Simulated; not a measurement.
Ni3Ge: a faulty run and its cure

The input below was meant for crystalline Ni3Ge, with PBE, plane waves and PAW.

```yaml
crystal:
  lattice:
    - [3.5303341067, 0.0, 0.0]
    - [0.0, 3.5303341067, 0.0]
    - [0.0, 0.0, 3.5303341067]
  atoms:
    - { symbol: Ni, position: [0.5, 0.0, 0.5] }
    - { symbol: Ni, position: [0.0, 0.5, 0.5] }
    - { symbol: Ni, position: [0.5, 0.5, 0.0] }
    - { symbol: Ge, position: [0.0, 0.0, 0.0] }
basis:
  ecutwfc: 420
kpoints:
  mp_grid: { grid: [12, 12, 12] }
hamiltonian:
  xc: pbe
scf:
  occupations: { method: gaussian, width: 0.1 }
  max_iter: 2
  convergence: { accept_max_iter: true }
  initial_density: { chi_scale: 0, normalization: atom }
output:
  forces: true
  stress: true
  eigenvalues: true
```

Command:

```bash
dft run input.yaml --threads 1 --pin off --max-ram 2560MiB --backend cpu --events-out ev --progress --plain --runs-dir out
```

The program printed (HF is the Harris–Foulkes energy, dr2 the density residual in eV):

```text
Warning: output.stress: scf.convergence.accept_max_iter lets an SCF close with its threshold on dr2 unmet. What such a close leaves in the stress no threshold then bounds, and a free energy that looks settled does not show it. To mend it, remove scf.convergence.accept_max_iter
Pseudopotential: Ni, paw, valence charge 18, recommended cutoff 420 eV (normal)
Pseudopotential: Ge, paw, valence charge 14, recommended cutoff 420 eV (normal)
Crystal: 4 atoms, lattice volume = 43.999 Å³
Basis set: ecut = 420 eV, 847 PW (Γ), exchange–correlation on 48×48×48 points (8 copies of the dense FFT grid, shifted against one another)
Bands: 41, of which v1, the nominal top of the filled ones, is band 34 counted from 1 (33 counted from 0)
Symmetry: 48 space group operations
Space group: Pm-3m (ITA 221), of the structure as read, at distance tolerance 3.5e-5 Å
k-points: 84 of 1728
Initial density: superposition of atomic densities
SCF iter   1: HF=-21816.135476 eV  Δρ=1.12e-1  dr2=5.02e0
SCF iter   2: F=-21814.428617 eV  HF=-21815.617138 eV  Δρ=5.07e-2  dr2=1.48e0
stopped at the declared iteration budget: scf.max_iter = 2 spent with dr2 = 1.5e0 eV against the standard gate 1.0e-7 eV (scf.convergence.accept_max_iter; the run is reported unconverged — every observable carries the unconverged density's error)
SCF 1 stopped at its iteration budget after 2 iterations (unconverged): F = -21814.428617 eV  dr2 = 1.48e0
SCF stopped at the declared iteration budget after 2 iterations (unconverged)
Free energy (F): -21814.428617 eV
E sigma→0 (E₀):  -21814.424673 eV
Entropy (-TS):   -0.007887 eV (-1.972 meV/atom)
Fermi energy:    18.362409 eV
--- Forces (eV/Å), atoms counted from 1 ---
  atom   1  Ni    -0.00000000    -0.00000000     0.00000000
  atom   2  Ni     0.00000000    -0.00000000     0.00000000
  atom   3  Ni    -0.00000000     0.00000000     0.00000000
  atom   4  Ge     0.00000000     0.00000000     0.00000000
--- Stress (GPa, compression-positive) ---
       13.302846       0.000000       0.000000
        0.000000      13.302846       0.000000
       -0.000000       0.000000      13.302846
  P = ⅓ Tr σ = 13.3028 GPa (133.028 kbar)
```

**Question.** Which fault does the input hold?
A. Spin-orbit coupling without non-collinear spin
B. Starting moments far too small
C. Fixed occupations on a metal
D. One k-point for a metal
E. An unconverged density accepted at the iteration limit

**Answer.** E. The numbers come from a density that isn't self-consistent. The cure is a higher limit and no acceptance.

The change to the input (which also takes the starting density of the reference run):

```diff
 scf:
-  max_iter: 2
-  convergence: { accept_max_iter: true }
-  initial_density: { chi_scale: 0, normalization: atom }
```

With the mended input the run converges and gives no gap, a pressure of 8.44 GPa.

Time of the mended run: 8.7 s on 1 thread of Intel(R) Xeon(R) Platinum 8259CL CPU @ 2.50GHz (Skylake/Cascade Lake) (shared host), peak memory 0.46 GiB.